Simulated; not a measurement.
## Ti4O5: a faulty run and its cure

Intended: Ti4O5, PBE, plane waves and PAW. The input:

```yaml
crystal:
  lattice:
    - [-3.3061679222, 3.3061679222, 2.0752854791]
    - [3.3061679222, -3.3061679222, 2.0752854791]
    - [3.3061679222, 3.3061679222, -2.0752854791]
  atoms:
    - { symbol: Ti, position: [0.6086975175, 0.2165475175, 0.825245035] }
    - { symbol: Ti, position: [0.2165475175, 0.3913024825, 0.60785] }
    - { symbol: Ti, position: [0.7834524825, 0.6086975175, 0.39215] }
    - { symbol: Ti, position: [0.3913024825, 0.7834524825, 0.174754965] }
    - { symbol: O, position: [0.908870145, 0.3107496375, 0.2196197825] }
    - { symbol: O, position: [0.3107496375, 0.091129855, 0.4018794925] }
    - { symbol: O, position: [0.6892503625, 0.908870145, 0.5981205075] }
    - { symbol: O, position: [0.091129855, 0.6892503625, 0.7803802175] }
    - { symbol: O, position: [0.5, 0.5, 0.0] }
basis:
  ecutwfc: 420
kpoints:
  mp_grid: { grid: [10, 10, 10] }
hamiltonian:
  xc: pbe
scf:
  occupations: { method: gaussian, width: 0.1 }
  max_iter: 2
  convergence: { accept_max_iter: true }
  initial_density: { chi_scale: 0, normalization: atom }
output:
  forces: true
  stress: true
  eigenvalues: true
```

Command:

```bash
dft run input.yaml --threads 2 --pin off --max-ram 5120MiB --backend cpu --events-out ev --progress --plain --runs-dir out
```

Output, shortened (HF is the Harris–Foulkes energy, dr2 the density residual in eV):

```text
Warning: output.stress: scf.convergence.accept_max_iter lets an SCF close with its threshold on dr2 unmet. What such a close leaves in the stress no threshold then bounds, and a free energy that looks settled does not show it. To mend it, remove scf.convergence.accept_max_iter
Pseudopotential: Ti, paw, valence charge 12, recommended cutoff 420 eV (normal)
Pseudopotential: O, paw, valence charge 6, recommended cutoff 420 eV (normal)
Crystal: 9 atoms, lattice volume = 90.738 Å³
Basis set: ecut = 420 eV, 1759 PW (Γ), exchange–correlation on 72×72×72 points (8 copies of the dense FFT grid, shifted against one another)
Bands: 48, of which v1, the nominal top of the filled ones, is band 39 counted from 1 (38 counted from 0)
Symmetry: 8 space group operations
Space group: I4/m (ITA 87), of the structure as read, at distance tolerance 4.5e-5 Å
k-points: 144 of 1000
Initial density: superposition of atomic densities
SCF iter   1: HF=-12854.459918 eV  Δρ=1.67e-1  dr2=2.62e1
SCF iter   2: F=-12846.578074 eV  HF=-12848.355217 eV  Δρ=5.23e-2  dr2=2.73e0
stopped at the declared iteration budget: scf.max_iter = 2 spent with dr2 = 2.7e0 eV against the standard gate 1.0e-7 eV (scf.convergence.accept_max_iter; the run is reported unconverged — every observable carries the unconverged density's error)
SCF 1 stopped at its iteration budget after 2 iterations (unconverged): F = -12846.578074 eV  dr2 = 2.73e0
SCF stopped at the declared iteration budget after 2 iterations (unconverged)
Free energy (F): -12846.578074 eV
E sigma→0 (E₀):  -12846.568134 eV
Entropy (-TS):   -0.019879 eV (-2.209 meV/atom)
Fermi energy:    15.374194 eV
--- Forces (eV/Å), atoms counted from 1 ---
  atom   1  Ti     0.01269061    -0.10301467     0.00000000
  atom   2  Ti     0.10301467     0.01269061     0.00000000
  atom   3  Ti    -0.10301467    -0.01269061     0.00000000
  atom   4  Ti    -0.01269061     0.10301467     0.00000000
  atom   5  O      0.15490131    -0.26848604     0.00000000
  atom   6  O      0.26848604     0.15490131     0.00000000
  atom   7  O     -0.26848604    -0.15490131     0.00000000
  atom   8  O     -0.15490131     0.26848604     0.00000000
  atom   9  O     -0.00000000    -0.00000000     0.00000000
--- Stress (GPa, compression-positive) ---
        3.913593       0.000325       0.000000
       -0.000325       3.913593       0.000000
       -0.000000       0.000000       5.087653
  P = ⅓ Tr σ = 4.3049 GPa (43.049 kbar)
```

Task: Why did this happen?

Result: The fault is an unconverged density accepted at the iteration limit. The numbers come from a density that isn't self-consistent. The cure is a higher limit and no acceptance.

Fix (which also takes the starting density of the reference run):

```diff
 scf:
-  max_iter: 2
-  convergence: { accept_max_iter: true }
-  initial_density: { chi_scale: 0, normalization: atom }
```

Result of the mended run: a largest force of 0.119 eV/Å, no gap.

The mended run took 75 s on 2 threads of Intel(R) Xeon(R) Processor @ 2.50GHz (Skylake/Cascade Lake) (shared host), peak memory 0.69 GiB.